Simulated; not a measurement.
# Relaxing LiSn₁₆S₃₂

Level of theory: DFT PBE, scalar-relativistic, plane waves, PAW. Settings: 420 eV cutoff, 2×2×2 k-mesh, Gaussian smearing of 0.01 eV, collinear spin.

What was changed: Li interstitial, charge +0, atoms relaxed at the host's cell.

The starting moments were lost, and the run ended without a moment.

In a supercell of 49 atoms the defect feels its periodic images, and the cell reads as a metal on the mesh, so a level in the gap can't be told from a carrier in the bands.

Command:

```bash
dft run input.yaml --threads 4 --pin off --max-ram 10240MiB --backend cpu --events-out ev --progress --plain --runs-dir out
```

Input:

```yaml
crystal:
  lattice:
    - [9.257812285, -3.2070002489, 6.8276762004]
    - [1.851562457, 9.6210007467, -6.8276762004]
    - [-9.257812285, 3.2070002489, 6.8276762004]
  atoms:
    - { symbol: Sn, position: [0.25, 0.125, 0.875] }
    - { symbol: Sn, position: [0.0, 0.0, 0.0], spin: 0.111 }
    - { symbol: Sn, position: [0.5, 0.0, 0.5], spin: 0.111 }
    - { symbol: Sn, position: [0.0, 0.25, 0.25] }
    - { symbol: Sn, position: [0.5, 0.25, 0.75] }
    - { symbol: Sn, position: [0.0, 0.5, 0.5] }
    - { symbol: Sn, position: [0.0, 0.75, 0.75] }
    - { symbol: Sn, position: [0.75, 0.125, 0.375] }
    - { symbol: Sn, position: [0.25, 0.375, 0.125] }
    - { symbol: Sn, position: [0.75, 0.375, 0.625] }
    - { symbol: Sn, position: [0.25, 0.625, 0.375] }
    - { symbol: Sn, position: [0.75, 0.625, 0.875] }
    - { symbol: Sn, position: [0.25, 0.875, 0.625] }
    - { symbol: Sn, position: [0.5, 0.5, 0.0] }
    - { symbol: Sn, position: [0.5, 0.75, 0.25] }
    - { symbol: Sn, position: [0.75, 0.875, 0.125] }
    - { symbol: S, position: [0.4415583267, 0.3333333333, 0.1082249934] }
    - { symbol: S, position: [0.1915583267, 0.2083333333, 0.2332249934], spin: 0.111 }
    - { symbol: S, position: [0.6915583267, 0.2083333333, 0.7332249934] }
    - { symbol: S, position: [0.1915583267, 0.4583333333, 0.4832249934] }
    - { symbol: S, position: [0.6915583267, 0.4583333333, 0.9832249934] }
    - { symbol: S, position: [0.1915583267, 0.7083333333, 0.7332249934] }
    - { symbol: S, position: [0.1915583267, 0.9583333333, 0.9832249934], spin: 0.111 }
    - { symbol: S, position: [0.9415583267, 0.3333333333, 0.6082249934] }
    - { symbol: S, position: [0.4415583267, 0.5833333333, 0.3582249934] }
    - { symbol: S, position: [0.9415583267, 0.5833333333, 0.8582249934] }
    - { symbol: S, position: [0.4415583267, 0.8333333333, 0.6082249934] }
    - { symbol: S, position: [0.9415583267, 0.8333333333, 0.1082249934], spin: 0.111 }
    - { symbol: S, position: [0.4415583267, 0.0833333333, 0.8582249934] }
    - { symbol: S, position: [0.6915583267, 0.7083333333, 0.2332249934] }
    - { symbol: S, position: [0.6915583267, 0.9583333333, 0.4832249934] }
    - { symbol: S, position: [0.9415583267, 0.0833333333, 0.3582249934] }
    - { symbol: S, position: [0.8084416733, 0.2916666667, 0.2667750066] }
    - { symbol: S, position: [0.5584416733, 0.1666666667, 0.3917750066], spin: 0.111 }
    - { symbol: S, position: [0.0584416733, 0.1666666667, 0.8917750066] }
    - { symbol: S, position: [0.5584416733, 0.4166666667, 0.6417750066] }
    - { symbol: S, position: [0.0584416733, 0.4166666667, 0.1417750066] }
    - { symbol: S, position: [0.5584416733, 0.6666666667, 0.8917750066] }
    - { symbol: S, position: [0.5584416733, 0.9166666667, 0.1417750066] }
    - { symbol: S, position: [0.3084416733, 0.2916666667, 0.7667750066] }
    - { symbol: S, position: [0.8084416733, 0.5416666667, 0.5167750066] }
    - { symbol: S, position: [0.3084416733, 0.5416666667, 0.0167750066] }
    - { symbol: S, position: [0.8084416733, 0.7916666667, 0.7667750066] }
    - { symbol: S, position: [0.3084416733, 0.7916666667, 0.2667750066], spin: 0.111 }
    - { symbol: S, position: [0.8084416733, 0.0416666667, 0.0167750066] }
    - { symbol: S, position: [0.0584416733, 0.6666666667, 0.3917750066] }
    - { symbol: S, position: [0.0584416733, 0.9166666667, 0.6417750066] }
    - { symbol: S, position: [0.3084416733, 0.0416666667, 0.5167750066], spin: 0.111 }
    - { symbol: Li, position: [0.25, 0.0, 0.25], spin: 0.111 }
  host:
    lattice:
      - [3.703124914, 0.0, 0.0]
      - [-1.851562457, 3.2070002489, 0.0]
      - [0.0, 0.0, 6.8276762004]
    atoms:
      - { symbol: Sn, position: [0.0, 0.0, 0.0] }
      - { symbol: S, position: [0.3333333333, 0.6666666667, 0.2164499868] }
      - { symbol: S, position: [0.6666666667, 0.3333333333, 0.7835500132] }
basis:
  ecutwfc: 420
  xc_grid: 2
kpoints:
  mp_grid: { grid: [2, 2, 2], shift: [0.0, 0.0, 0.0] }
hamiltonian:
  xc: pbe
scf:
  occupations: { method: gaussian, width: 0.01 }
output:
  forces: true
  stress: false
  eigenvalues: true
  populations: true
  charged_corrections:
    defect_position: [0.25, 0.0, 0.25]
    epsilon: [[16.6789, 0.0, 0.0], [0.0, 16.6789, 0.0], [0.0, 0.0, 3.6595]]
  write_density: true
  write_potential: true
  elf: true
  volumetric_format: npy
magnetization:
  spin_polarized: true
relax:
  adjacent_minimum: "off"
  f_tol: 0.025
  max_steps: 45
```

F is the free energy.

Steps:

```tsv
step	F − F(1) (eV)	largest force component (eV/Å)
1	0.0000	0.587
2	0.0836	0.470
3	-0.1389	0.075
4	-0.1431	0.031
5	-0.1448	0.015
```

Relaxed structure:

```cif
data_structure
_symmetry_space_group_name_H-M 'P 1'
_symmetry_Int_Tables_number 1
_cell_length_a 11.9419
_cell_length_b 11.9419
_cell_length_c 11.9419
_cell_angle_alpha 103.340
_cell_angle_beta 110.257
_cell_angle_gamma 115.027
_cell_volume 1297.36
loop_
_atom_site_label
_atom_site_type_symbol
_atom_site_fract_x
_atom_site_fract_y
_atom_site_fract_z
_atom_site_occupancy
Sn1 Sn 0.25238 0.12746 0.87571 1
Sn2 Sn 0.99407 0.00110 0.99297 1
Sn3 Sn 0.50593 0.99890 0.50703 1
Sn4 Sn 0.99959 0.24961 0.25144 1
Sn5 Sn 0.50041 0.25185 0.75003 1
Sn6 Sn 0.99711 0.49839 0.49872 1
Sn7 Sn 0.99959 0.74815 0.74997 1
Sn8 Sn 0.74700 0.12354 0.37185 1
Sn9 Sn 0.25238 0.37667 0.12492 1
Sn10 Sn 0.74700 0.37515 0.62346 1
Sn11 Sn 0.24762 0.62333 0.37508 1
Sn12 Sn 0.75300 0.62485 0.87654 1
Sn13 Sn 0.24762 0.87254 0.62429 1
Sn14 Sn 0.50289 0.50161 0.00128 1
Sn15 Sn 0.50041 0.75039 0.24856 1
Sn16 Sn 0.75300 0.87646 0.12815 1
S1 S 0.44415 0.33469 0.10947 1
S2 S 0.19065 0.20418 0.23099 1
S3 S 0.69286 0.21021 0.73546 1
S4 S 0.19017 0.45705 0.48402 1
S5 S 0.69343 0.45839 0.98460 1
S6 S 0.19017 0.70615 0.73312 1
S7 S 0.19065 0.95966 0.98647 1
S8 S 0.93612 0.33059 0.60553 1
S9 S 0.44180 0.58616 0.35851 1
S10 S 0.94290 0.58250 0.85837 1
S11 S 0.44095 0.83086 0.61009 1
S12 S 0.95001 0.83963 0.11038 1
S13 S 0.44180 0.08330 0.85565 1
S14 S 0.69343 0.70884 0.23505 1
S15 S 0.69286 0.95740 0.48265 1
S16 S 0.94290 0.08453 0.36040 1
S17 S 0.80657 0.29116 0.26495 1
S18 S 0.54999 0.16037 0.38962 1
S19 S 0.05905 0.16914 0.88991 1
S20 S 0.55710 0.41750 0.64163 1
S21 S 0.05820 0.41384 0.14149 1
S22 S 0.56388 0.66941 0.89447 1
S23 S 0.55710 0.91547 0.13960 1
S24 S 0.30983 0.29385 0.76688 1
S25 S 0.80657 0.54161 0.51540 1
S26 S 0.30983 0.54295 0.01598 1
S27 S 0.80714 0.78979 0.76454 1
S28 S 0.30935 0.79582 0.26901 1
S29 S 0.80714 0.04260 0.01735 1
S30 S 0.05585 0.66531 0.39053 1
S31 S 0.05820 0.91670 0.64435 1
S32 S 0.30935 0.04034 0.51353 1
Li1 Li 0.25000 0.00000 0.25000 1
```

The run converged. Time: 13 min on 4 threads of Arm Neoverse V1, on a shared host, peak memory 7.6 GiB.